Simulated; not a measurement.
# TiRh: the change of pressure and energy less free atoms with volume scale

Results calculated with an electronic-structure code, not measured. Periodic Kohn-Sham DFT of a crystal at fixed atoms, scaled to volume_scale times the given cell; pressure positive in compression, energy less spherical unpolarised free atoms, largest_vzz the field gradient of largest size among the nuclei.

The cell before it is scaled or strained (space group P4/mmm, No. 123):
```
CELL_PARAMETERS angstrom
2.98800 0.00000 0.00000
0.00000 2.98800 0.00000
0.00000 0.00000 3.35000
ATOMIC_POSITIONS crystal
Ti 0.50000 0.50000 0.50000
Rh 0.00000 0.00000 0.00000
```

Settings of every row: method all-electron LAPW; functional PBE; relativity scalar; k mesh 14x14x12; filling fermi-dirac; smearing width 0.05 eV; basis error target 0.25 meV/atom; nucleus gaussian.

Atom start moment: 0 on all atoms.

```
row  volume scale  V (Å³/atom)  pressure (GPa)  energy less free atoms (eV/atom)
  1        0.9405       14.065          13.904                           -7.6951
  2          0.97       14.506           6.716                           -7.7232
  3             1       14.955               ?                                 ?
  4          1.03       15.403          -4.806                           -7.7268
  5          1.06       15.852          -9.303                           -7.7069
```

Question: what pressure and energy less free atoms should row 3 give?

Worked fit of pressure. Take u = (V_r/V)^(2/3) − 1 with V_r = 14.954 Å³ an atom, which is twice the finite (Eulerian) strain; such expansions in the strain, on which the Birch-Murnaghan equation of state is built, carry the rest volume and the bulk modulus. The shown rows have u = 0.04171, 0.02048, -0.01953, -0.03813. Least squares give pressure = 0.494 + 287.659 × u + 809.12 × u² GPa; a straight line predicts inner rows, each left out in turn, worse (root mean square 0.74 against 0.023 GPa). The rows lie off it by 0.004, -0.009, 0.009, -0.005 (root mean square 0.0071 GPa). The pressure vanishes at u = -0.0017, or V = 14.99 Å³ an atom, and there the bulk modulus at fixed shape and fractions is B = −V dP/dV = (2/3)(1 + u) dP/du = 190 GPa. Letting shape and atoms relax would as a rule lower it, by much in layered, chain or molecular crystals. The withheld row has u = -4e-05, so the fit gives 0.494 + 287.659 × (-4e-05) + 809.12 × (-4e-05)² = 0.482 GPa.

The calculation gave 0.488 GPa. The fit lies 0.006 GPa (1.2 % of the value, 0.026 % of the column's range) below it; its largest miss of a shown row is 0.009 GPa.

Worked fit of energy less free atoms. Take u = (V_r/V)^(2/3) − 1 with V_r = 14.954 Å³ an atom, which is twice the finite (Eulerian) strain; such expansions in the strain, on which the Birch-Murnaghan equation of state is built, carry the rest volume and the bulk modulus. The shown rows have u = 0.04171, 0.02048, -0.01953, -0.03813. Least squares give energy less free atoms = −7.73304 + 0.0752 × u + 19.984 × u² eV/atom; a straight line predicts inner rows, each left out in turn, worse (root mean square 0.018 against 0.00021 eV/atom). The rows lie off it by 0.0000, -0.0001, 0.0001, 0.0000. Its lowest point lies at u = -0.0019, or V = 15 Å³ an atom, and the curvature there gives the bulk modulus at fixed shape and fractions, B = (4/9)(1 + u)² E″(u)/V = 189 GPa. Letting shape and atoms relax would as a rule lower it, by much in layered, chain or molecular crystals. The withheld row has u = -4e-05, so the fit gives −7.73304 + 0.0752 × (-4e-05) + 19.984 × (-4e-05)² = -7.7330 eV/atom.

The calculation gave -7.733 eV/atom. The fit meets it to the printed digit.

Run times: 5 timed runs behind this (inputs of 2 atoms) took 46 to 63 s of wall time each (median 51 s), on one thread (processor not recorded). The program was a development build.
